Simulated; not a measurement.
# Te2W: a line through an energy map

One line of a two-coordinate grid on Te2W (P-6m2, No. 187; 3 atoms in the cell): c/a of the conventional cell at fixed volume is varied, at shift of Te1 along [0 0 1] = −0.108 Å.

Method: DFT PBEsol, scalar-relativistic, plane waves, PAW.

15 further runs of the same task are left out: 15 set aside as unsound or not needed.

## (1) The structure to begin with

Symmetry: P-6m2, No. 187, hexagonal system. Conventional cell: a = 3.495 Å, b = 3.495 Å, c = 17.387 Å, α = 90.00°, β = 90.00°, γ = 120.00°. Around Te (site symmetry 3m) lie 3 W at 2.71 Å. Around W (site symmetry -6m2) lie 6 Te at 2.71 Å.

As a file:

```xyz
3
Lattice="3.4954 0.0000 0.0000 -1.7477 3.0271 0.0000 0.0000 0.0000 17.3873" Properties=species:S:1:pos:R:3 pbc="T T T"
Te    0.0000    2.0181   15.5766
Te    0.0000    2.0181    1.8108
W     0.0000    0.0000    0.0000
```

It goes back to an entry of the Materials Project, which need not be the stable form.

This cell was relaxed beforehand with the same method: volume 61.32 Å³/atom, gap on the mesh 1.21 eV.

## (2) The scan

Atoms count from 1 in the order of the input.

The energy is mapped over a free internal coordinate and the cell.

- shift of Te1 along [0 0 1], its symmetry partners moved as symmetry demands (measured in the relaxed cell): 7 values from −0.325 to 0.325 Å
- c/a of the conventional cell at fixed volume: 7 values from 4.328 to 5.621

Nothing else is relaxed (all other coordinates fixed). Energies count from the relaxed crystal. Points are written as (first, second).

## (3) The run at (−0.108 Å, 4.328)

input.yaml

```yaml
crystal:
  lattice:
    - [3.6614549158, 0.0, 0.0]
    - [-1.8307274579, 3.1709129719, 0.0]
    - [0.0, 0.0, 15.845678439]
  atoms:
    - { symbol: Te, position: [0.3333333333, 0.6666666667, 0.8896283478] }
    - { symbol: Te, position: [0.3333333333, 0.6666666667, 0.1103716522] }
    - { symbol: W, position: [0.0, 0.0, 0.0] }
basis:
  ecutwfc: 420
kpoints:
  mp_grid: { grid: [9, 9, 2] }
hamiltonian:
  xc: pbesol
  pseudopotentials: { kind: paw, paw: { folder: soft_1 } }
scf:
  occupations: { method: gaussian, width: 0.05 }
output:
  forces: true
  stress: true
  eigenvalues: true
```

Launch:

```bash
> dft run input.yaml --threads 1 --pin off --max-ram 2048MiB --backend cpu --events-out ev --progress --plain --runs-dir out
```

Log (excerpt; [...] marks lines left out):

```text
Warning: <dir> the record states the generating functional pbe (its physics header spells it `PBE`), which answers neither for hamiltonian.xc's functional nor for the pbesol family's — results may be inconsistent (PPs are generated against a specific XC)
[...]
Warning: RAYON_NUM_THREADS=1 ignored (pool sized by the plan → 1); use --threads N
[...]
Pseudopotentials: kind: paw
Pseudopotential: Te, paw, valence charge 16, recommended cutoff 420 eV (normal), <dir>
Pseudopotential: W, paw, valence charge 14, recommended cutoff 420 eV (normal), <dir>
Functional definition: PBEsol
[...]
Crystal: 3 atoms, lattice volume = 183.971 Å³
Basis set: ecut = 420 eV, 3593 PW (Γ), exchange–correlation on 50×50×216 points (8 copies of the dense FFT grid, shifted against one another)
Bands: 28, of which v1, the nominal top of the filled ones, is band 23 counted from 1 (22 counted from 0)
Symmetry: 12 space group operations
Space group: P-6m2 (ITA 187), of the structure as read, at distance tolerance 5.7e-5 Å
k-points: 24 of 162 (time reversal used)
[...]
SCF iter   1: F=—  HF=-24061.170487 eV  |F-HF|=—  |Δ(HF+E_count)|=         —  Δρ=1.87e-2  dr2=1.65e0  ethr=3.10e-3  ⟨swp⟩=10.4  Hψ=3579  notcnv=0
[...]
SCF iter   9: F=-24060.817064 eV  HF=-24060.817064 eV  |F-HF|=7.13e-10  |Δ(HF+E_count)|=   4.52e-8  Δρ=1.51e-6  dr2=7.34e-9  ethr=2.17e-10  ⟨swp⟩=6.8  Hψ=2972  notcnv=0
[...]
SCF converged after 9 iterations
Free energy (F): -24060.817064 eV
[...]
E sigma→0 (E₀):  -24060.817064 eV
Fermi energy:    2.575423 eV
[...]
--- Forces (eV/Å), atoms counted from 1 ---
  atom   1  Te     0.00000000    -0.00000000     0.02782828
  atom   2  Te     0.00000000    -0.00000000    -0.02782828
  atom   3  W      0.00000000     0.00000000     0.00000000
[...]
--- Stress (GPa, compression-positive) ---
       -2.853429       0.000000      -0.000000
        0.000000      -2.853429      -0.000000
       -0.000000      -0.000000      -0.084881
  P = ⅓ Tr σ = -1.9306 GPa (-19.306 kbar)
--- Band table (eV; the first three rows and the last of 24) ---
  k-point 0: bands = ["-71.6854", "-35.9042", "-35.9042", "-35.8437", "-34.2254", "-34.2254", "-34.2142", "-34.2142", "-34.1673", "-34.1673", "-34.1576", "-34.1576", "-34.1564", "-34.1428", "-10.5576", "-9.2488", "-3.0601", "0.1582", "0.1582", "0.7426", "1.1159", "1.1159", "2.0668", [...]
[...]
```

It took 10 s on 1 thread of Arm Neoverse V1, shared host; peak memory 0.4 GiB.

On the map this point reads 51 meV/atom.

## (4) Grid point (−0.108 Å, 4.543)

Edit input.yaml of step 3 so:

```diff
@@ -2,5 +2,5 @@
   lattice:
-    - [3.6614549158, 0.0, 0.0]
-    - [-1.8307274579, 3.1709129719, 0.0]
-    - [0.0, 0.0, 15.845678439]
+    - [3.6025963265, 0.0, 0.0]
+    - [-1.8012981633, 3.1199399383, 0.0]
+    - [0.0, 0.0, 16.3676758902]
   atoms:
```

Launch:

```bash
> dft run input.yaml --threads 1 --pin off --max-ram 2048MiB --backend cpu --events-out ev --progress --plain --runs-dir out
```

Log (excerpt; [...] marks lines left out):

```text
[...]
SCF converged after 9 iterations
Free energy (F): -24060.883839 eV
[...]
E sigma→0 (E₀):  -24060.883839 eV
Fermi energy:    2.789613 eV
[...]
--- Forces (eV/Å), atoms counted from 1 ---
  atom   1  Te     0.00000000    -0.00000000     0.53774632
  atom   2  Te    -0.00000000    -0.00000000    -0.53774632
  atom   3  W     -0.00000000    -0.00000000     0.00000000
[...]
--- Stress (GPa, compression-positive) ---
       -2.506839      -0.000000       0.000000
       -0.000000      -2.506839       0.000000
        0.000000       0.000000      -1.692255
  P = ⅓ Tr σ = -2.2353 GPa (-22.353 kbar)
--- Band table (eV; the first three rows and the last of 24) ---
  k-point 0: bands = ["-71.6170", "-35.8045", "-35.8045", "-35.7982", "-34.1850", "-34.1850", "-34.1754", "-34.1754", "-34.1274", "-34.1274", "-34.1179", "-34.1179", "-34.1165", "-34.1073", "-10.5350", "-9.3781", "-3.1147", "0.4684", "0.4684", "0.4949", "1.3607", "1.3607", "1.9156", [...]
[...]
```

Wall time 11 s (1 thread of Arm Neoverse V1, shared host); peak memory 0.41 GiB.

Energy on the map's scale: 29 meV/atom.

## (5) The run at (−0.108 Å, 4.759)

Edit input.yaml of step 4 so:

```diff
@@ -2,5 +2,5 @@
   lattice:
-    - [3.6025963265, 0.0, 0.0]
-    - [-1.8012981633, 3.1199399383, 0.0]
-    - [0.0, 0.0, 16.3676758902]
+    - [3.5473735415, 0.0, 0.0]
+    - [-1.7736867708, 3.0721156037, 0.0]
+    - [0.0, 0.0, 16.8812412094]
   atoms:
```

Launch:

```bash
> dft run input.yaml --threads 1 --pin off --max-ram 2048MiB --backend cpu --events-out ev --progress --plain --runs-dir out
```

Log (excerpt; [...] marks lines left out):

```text
Warning: <dir> the record states the generating functional pbe (its physics header spells it `PBE`), which answers neither for hamiltonian.xc's functional nor for the pbesol family's — results may be inconsistent (PPs are generated against a specific XC)
[...]
Warning: RAYON_NUM_THREADS=1 ignored (pool sized by the plan → 1); use --threads N
[...]
[... 4 set-up lines as earlier in the session ...]
[...]
Crystal: 3 atoms, lattice volume = 183.971 Å³
Basis set: ecut = 420 eV, 3543 PW (Γ), exchange–correlation on 48×48×240 points (8 copies of the dense FFT grid, shifted against one another)
Bands: 28, of which v1, the nominal top of the filled ones, is band 23 counted from 1 (22 counted from 0)
[... 2 set-up lines as earlier in the session ...]
k-points: 24 of 162 (time reversal used)
[...]
SCF iter   1: F=—  HF=-24061.324372 eV  |F-HF|=—  |Δ(HF+E_count)|=         —  Δρ=1.84e-2  dr2=2.34e0  ethr=3.10e-3  ⟨swp⟩=10.3  Hψ=3604  notcnv=0
[...]
SCF iter   9: F=-24060.879163 eV  HF=-24060.879163 eV  |F-HF|=2.92e-9  |Δ(HF+E_count)|=   6.60e-8  Δρ=2.17e-6  dr2=1.32e-8  ethr=2.17e-10  ⟨swp⟩=7.5  Hψ=3136  notcnv=0
[...]
SCF converged after 9 iterations
Free energy (F): -24060.879163 eV
[...]
E sigma→0 (E₀):  -24060.879163 eV
Fermi energy:    2.986057 eV
[...]
--- Forces (eV/Å), atoms counted from 1 ---
  atom   1  Te    -0.00000000     0.00000000     0.99468494
  atom   2  Te    -0.00000000     0.00000000    -0.99468494
  atom   3  W      0.00000000    -0.00000000     0.00000000
[...]
--- Stress (GPa, compression-positive) ---
       -2.141191      -0.000000       0.000000
       -0.000000      -2.141191      -0.000000
        0.000000      -0.000000      -3.228243
  P = ⅓ Tr σ = -2.5035 GPa (-25.035 kbar)
--- Band table (eV; the first three rows and the last of 24) ---
  k-point 0: bands = ["-71.5526", "-35.7559", "-35.7078", "-35.7078", "-34.1495", "-34.1495", "-34.1414", "-34.1414", "-34.0926", "-34.0926", "-34.0836", "-34.0836", "-34.0834", "-34.0771", "-10.5323", "-9.5056", "-3.1710", "0.2645", "0.7645", "0.7645", "1.6159", "1.6159", "1.7595", [...]
[...]
```

Wall time 10 s (1 thread of Arm Neoverse V1, shared host); peak memory 0.4 GiB.

That is 30 meV/atom from the zero.

## (6) The run at (−0.108 Å, 4.974)

Edit input.yaml of step 5 so:

```diff
@@ -2,5 +2,5 @@
   lattice:
-    - [3.5473735415, 0.0, 0.0]
-    - [-1.7736867708, 3.0721156037, 0.0]
-    - [0.0, 0.0, 16.8812412094]
+    - [3.4953666648, 0.0, 0.0]
+    - [-1.7476833324, 3.0270763273, 0.0]
+    - [0.0, 0.0, 17.3873237286]
   atoms:
```

Launch:

```bash
> dft run input.yaml --threads 1 --pin off --max-ram 2048MiB --backend cpu --events-out ev --progress --plain --runs-dir out
```

Log (excerpt; [...] marks lines left out):

```text
Warning: <dir> the record states the generating functional pbe (its physics header spells it `PBE`), which answers neither for hamiltonian.xc's functional nor for the pbesol family's — results may be inconsistent (PPs are generated against a specific XC)
[...]
Warning: RAYON_NUM_THREADS=1 ignored (pool sized by the plan → 1); use --threads N
[...]
[... 4 set-up lines as earlier in the session ...]
[...]
Crystal: 3 atoms, lattice volume = 183.971 Å³
Basis set: ecut = 420 eV, 3581 PW (Γ), exchange–correlation on 48×48×240 points (8 copies of the dense FFT grid, shifted against one another)
Bands: 28, of which v1, the nominal top of the filled ones, is band 23 counted from 1 (22 counted from 0)
[... 2 set-up lines as earlier in the session ...]
k-points: 24 of 162 (time reversal used)
[...]
SCF iter   1: F=—  HF=-24061.300866 eV  |F-HF|=—  |Δ(HF+E_count)|=         —  Δρ=1.83e-2  dr2=2.74e0  ethr=3.10e-3  ⟨swp⟩=10.5  Hψ=3642  notcnv=0
[...]
SCF iter   9: F=-24060.810689 eV  HF=-24060.810689 eV  |F-HF|=1.91e-8  |Δ(HF+E_count)|=   3.78e-8  Δρ=2.74e-6  dr2=2.25e-8  ethr=2.17e-10  ⟨swp⟩=8.5  Hψ=3243  notcnv=0
[...]
SCF converged after 9 iterations
Free energy (F): -24060.810689 eV
[...]
E sigma→0 (E₀):  -24060.810689 eV
Fermi energy:    3.026646 eV
[...]
--- Forces (eV/Å), atoms counted from 1 ---
  atom   1  Te    -0.00000000     0.00000000     1.40566066
  atom   2  Te     0.00000000    -0.00000000    -1.40566066
  atom   3  W      0.00000000     0.00000000     0.00000000
[...]
--- Stress (GPa, compression-positive) ---
       -1.738254       0.000000      -0.000000
        0.000000      -1.738254      -0.000000
       -0.000000      -0.000000      -4.698761
  P = ⅓ Tr σ = -2.7251 GPa (-27.251 kbar)
--- Band table (eV; the first three rows and the last of 24) ---
  k-point 0: bands = ["-71.4907", "-35.7155", "-35.6135", "-35.6135", "-34.1187", "-34.1187", "-34.1121", "-34.1121", "-34.0625", "-34.0625", "-34.0562", "-34.0544", "-34.0544", "-34.0516", "-10.5461", "-9.6327", "-3.2300", "0.0488", "1.0449", "1.0449", "1.6006", "1.8787", "1.8787", [...]
[...]
```

It took 9.7 s on 1 thread of Arm Neoverse V1, shared host; peak memory 0.4 GiB.

Energy on the map's scale: 53 meV/atom.

## (7) The run at (−0.108 Å, 5.190)

Edit input.yaml of step 6 so:

```diff
@@ -2,5 +2,5 @@
   lattice:
-    - [3.4953666648, 0.0, 0.0]
-    - [-1.7476833324, 3.0270763273, 0.0]
-    - [0.0, 0.0, 17.3873237286]
+    - [3.4462999744, 0.0, 0.0]
+    - [-1.7231499872, 2.9845833269, 0.0]
+    - [0.0, 0.0, 17.8859522374]
   atoms:
```

Launch:

```bash
> dft run input.yaml --threads 1 --pin off --max-ram 2048MiB --backend cpu --events-out ev --progress --plain --runs-dir out
```

Log (excerpt; [...] marks lines left out):

```text
[...]
SCF converged after 9 iterations
Free energy (F): -24060.684587 eV
[...]
E sigma→0 (E₀):  -24060.684587 eV
Fermi energy:    3.004020 eV
[...]
--- Forces (eV/Å), atoms counted from 1 ---
  atom   1  Te    -0.00000000    -0.00000000     1.77437644
  atom   2  Te    -0.00000000    -0.00000000    -1.77437644
  atom   3  W      0.00000000     0.00000000     0.00000000
[...]
--- Stress (GPa, compression-positive) ---
       -1.281981       0.000000       0.000000
        0.000000      -1.281981       0.000000
        0.000000       0.000000      -6.101307
  P = ⅓ Tr σ = -2.8884 GPa (-28.884 kbar)
--- Band table (eV; the first three rows and the last of 24) ---
  k-point 0: bands = ["-71.4293", "-35.6750", "-35.5202", "-35.5202", "-34.0919", "-34.0919", "-34.0866", "-34.0866", "-34.0362", "-34.0362", "-34.0337", "-34.0301", "-34.0290", "-34.0290", "-10.5734", "-9.7597", "-3.2917", "-0.1539", "1.3084", "1.3084", "1.4414", "2.1465", "2.1465", [...]
[...]
```

Wall time 8.8 s (1 thread of Arm Neoverse V1, shared host); peak memory 0.4 GiB.

On the map this point reads 95 meV/atom.

## (8) Changed: n_extra_bands 4

Edit input.yaml of step 7 so:

```diff
@@ -18,5 +18,6 @@
   occupations: { method: gaussian, width: 0.05 }
+  n_extra_bands: 4
 output:
   forces: true
+  eigenvalues: true
   stress: true
-  eigenvalues: true
```

Launch:

```bash
> dft run input.yaml --threads 1 --pin off --max-ram 2048MiB --backend cpu --events-out ev --progress --plain --runs-dir out
```

Log:

```text
Warning: <dir> the record states the generating functional pbe (its physics header spells it `PBE`), which answers neither for hamiltonian.xc's functional nor for the pbesol family's — results may be inconsistent (PPs are generated against a specific XC)
Warning: <dir> the record states the generating functional pbe (its physics header spells it `PBE`), which answers neither for hamiltonian.xc's functional nor for the pbesol family's — results may be inconsistent (PPs are generated against a specific XC)
Warning: RAYON_NUM_THREADS=1 ignored (pool sized by the plan → 1); use --threads N
scf.n_extra_bands = 4 over 23 filled bands (N_el = 46.0): the run solves 27 bands
Engine: dft, aarch64-unknown-linux-gnu
[... 4 set-up lines as earlier in the session ...]
  exchange = pbesol_x
  correlation = pbesol_c
Crystal: 3 atoms, lattice volume = 183.971 Å³
Basis set: ecut = 420 eV, 3563 PW (Γ), exchange–correlation on 48×48×240 points (8 copies of the dense FFT grid, shifted against one another)
Bands: 27, of which v1, the nominal top of the filled ones, is band 23 counted from 1 (22 counted from 0)
[... 2 set-up lines as earlier in the session ...]
k-points: 24 of 162 (time reversal used)
Non-local potential: Te, projectors of the file, l = 0: 2, l = 1: 2, l = 2: 2, l = 3: 1
Non-local potential: W, projectors of the file, l = 0: 3, l = 1: 2, l = 2: 2, l = 3: 1
PAW form: soft (Blöchl's): semilocal exchange-correlation on the pseudo side does not see the compensation charge
PAW frozen core: Te, regenerated for the run's functional, and the local potential with it (the file was generated under x = pbe(κ = 0.804, μ = 0.2195149727645171), c = pbe(β = 0.06672455060314922))
PAW frozen core: W, regenerated for the run's functional, and the local potential with it (the file was generated under x = pbe(κ = 0.804, μ = 0.2195149727645171), c = pbe(β = 0.06672455060314922))
PAW one-centre angular grid: Te, 590 points (default); XC on 64 Gauss nodes
PAW one-centre angular grid: W, 590 points (default); XC on 64 Gauss nodes
Initial density: superposition of atomic densities (neutral atoms: chi_scale 0, normalization atom)
Initial wavefunctions: pseudopotential atomic-orbital guess
Functional: x = pbesol(κ = 0.804, μ = 0.12345679012345678), c = pbesol(β = 0.046)
SCF iter   1: F=—  HF=-24061.219950 eV  |F-HF|=—  |Δ(HF+E_count)|=         —  Δρ=1.84e-2  dr2=3.21e0  ethr=3.10e-3  ⟨swp⟩=9.4  Hψ=3384  notcnv=0
preconditioner: auto → Resta (q_TF=auto, 2.166 Å⁻¹)  ε∞=3.8  [insulator: Δε(μ)=1.057 eV  Ē_g=6.997 eV  σ=0.050 eV  W_gap=1.00  n_scr=30 (ndim 8)  ℏωp=11.6 eV  f_vac=0.561  D(μ)=0.00/eV (n_scr^D=0)  ε∞_Penn≈3.8  vacuum switching on, ρ_ref=3.6e-3 e/Å³]
SCF iter   2: F=—  HF=-24060.857831 eV  |F-HF|=—  |Δ(HF+E_count)|=   3.62e-1  Δρ=1.66e-2  dr2=1.07e0  ethr=3.10e-3  ⟨swp⟩=3.0  Hψ=1119  notcnv=0
SCF iter   3: F=—  HF=-24060.725179 eV  |F-HF|=—  |Δ(HF+E_count)|=   1.33e-1  Δρ=6.24e-3  dr2=2.47e-1  ethr=2.32e-3  ⟨swp⟩=2.5  Hψ=901  notcnv=0
SCF iter   4: F=—  HF=-24060.690442 eV  |F-HF|=—  |Δ(HF+E_count)|=   3.47e-2  Δρ=2.66e-3  dr2=3.66e-2  ethr=5.36e-4  ⟨swp⟩=2.0  Hψ=945  notcnv=0
SCF iter   5: F=—  HF=-24060.684538 eV  |F-HF|=—  |Δ(HF+E_count)|=   5.90e-3  Δρ=5.85e-4  dr2=2.10e-3  ethr=7.96e-5  ⟨swp⟩=2.0  Hψ=935  notcnv=0
SCF iter   6: F=—  HF=-24060.684635 eV  |F-HF|=—  |Δ(HF+E_count)|=   9.79e-5  Δρ=1.11e-4  dr2=1.79e-4  ethr=4.56e-6  ⟨swp⟩=2.0  Hψ=825  notcnv=0
SCF iter   7: F=—  HF=-24060.684639 eV  |F-HF|=—  |Δ(HF+E_count)|=   3.91e-6  Δρ=4.71e-5  dr2=6.83e-6  ethr=3.90e-7  ⟨swp⟩=2.0  Hψ=851  notcnv=0
SCF iter   8: F=—  HF=-24060.684586 eV  |F-HF|=—  |Δ(HF+E_count)|=   5.30e-5  Δρ=1.06e-5  dr2=5.08e-7  ethr=1.49e-8  ⟨swp⟩=3.1  Hψ=1312  notcnv=0
SCF iter   9: F=-24060.684587 eV  HF=-24060.684587 eV  |F-HF|=2.27e-8  |Δ(HF+E_count)|=   7.24e-8  Δρ=3.13e-6  dr2=2.94e-8  ethr=2.17e-10  ⟨swp⟩=8.4  Hψ=3287  notcnv=0
SCF 1 converged in 9 iterations: F = -24060.684587 eV  dr2 = 2.94e-8
SCF converged after 9 iterations
Free energy (F): -24060.684587 eV
Harris-Foulkes:  -24060.684587 eV  (|F-HF|=2.27e-8)
Internal energy: -24060.684587 eV  (E = F + TS)
E sigma→0 (E₀):  -24060.684587 eV
Fermi energy:    3.004030 eV
--- Per-component energies (eV) ---
  E_band       = -1073.981470
  E_kinetic    = 764.698537
  E_local      = -28184.588087  (includes V_loc(G=0)·N_el)
  E_nonlocal   = 114.668864
  E_hartree    = 13811.010703
  E_xc         = -507.466018
  E_vxc        = -433.101413  (∫ρ·V_xc dr)
  E_paw        = -17638.918851  (= ΣΔE_a)
  E_vpaw       = -957.687869  (= ΣTr[D̂ρ^β])
  E_aug_tail   = 0.000326  (compensation charges beyond the density's cutoff)
  E_ewald      = 7578.938459
  E_core_change = 0.971480  (= ΣΔE_core)
  E_smearing   = -0.000000  (= −TS)
  E_closure    = -0.000000  (closes the sum)
  Σ components = -24060.684587   (vs F -24060.684587, Δ=0.00e0)
--- Forces (eV/Å), atoms counted from 1 ---
  atom   1  Te    -0.00000000    -0.00000000     1.77436078
  atom   2  Te     0.00000000    -0.00000000    -1.77436078
  atom   3  W      0.00000000     0.00000000     0.00000000
  max |Σ_I F_I| component: 2.22e-16 eV/Å
--- Stress (GPa, compression-positive) ---
       -1.281956       0.000000       0.000000
       -0.000000      -1.281956       0.000000
        0.000000       0.000000      -6.101282
  P = ⅓ Tr σ = -2.8884 GPa (-28.884 kbar)
--- Band table (eV; the first three rows and the last of 24) ---
  k-point 0: bands = ["-71.4293", "-35.6750", "-35.5202", "-35.5202", "-34.0919", "-34.0919", "-34.0866", "-34.0866", "-34.0362", "-34.0362", "-34.0336", "-34.0301", "-34.0290", "-34.0290", "-10.5734", "-9.7597", "-3.2917", "-0.1539", "1.3084", "1.3084", "1.4414", "2.1465", "2.1465", "5.8018", "5.8018", "5.9043", "5.9043"]
  k-point 1: bands = ["-71.4293", "-35.6750", "-35.5202", "-35.5202", "-34.0919", "-34.0919", "-34.0866", "-34.0866", "-34.0362", "-34.0362", "-34.0336", "-34.0301", "-34.0290", "-34.0290", "-10.5734", "-9.7597", "-3.2917", "-0.1539", "1.3084", "1.3084", "1.4415", "2.1465", "2.1465", "5.8018", "5.8018", "5.9043", "5.9043"]
  k-point 2: bands = ["-71.4288", "-35.6752", "-35.5348", "-35.5242", "-34.0909", "-34.0888", "-34.0873", "-34.0839", "-34.0365", "-34.0354", "-34.0330", "-34.0292", "-34.0286", "-34.0283", "-10.3814", "-9.6153", "-3.0594", "-0.2182", "0.8196", "1.4703", "1.5090", "1.8886", "1.8976", "4.8342", "5.1201", "5.5515", "5.9148"]
  k-point 23: bands = ["-71.4240", "-35.6773", "-35.6102", "-35.6072", "-34.0777", "-34.0766", "-34.0758", "-34.0697", "-34.0437", "-34.0434", "-34.0264", "-34.0193", "-34.0146", "-34.0124", "-7.7597", "-7.7271", "-2.4811", "-2.1821", "-1.5703", "-0.9803", "-0.5154", "0.2989", "2.5040", "3.9551", "4.1177", "5.2563", "6.0691"]
```

Run time: 8.7 s. Hardware: 1 thread of Arm Neoverse V1, shared host; peak memory 0.4 GiB.

```csv
run,ending,energy change,pressure (GPa),gap (eV),force (eV/Å),cycles,time
step 7,converged,0,-2.9,1.00,1.77,9,8.8 s
variant,converged,0.0 meV/atom,-2.9,1.00,1.77,9,8.7 s
```

Energy and cycle count are those of the reference, so the change (band count) left the result and the number of cycles as they were.

[end of part 1 of 2]
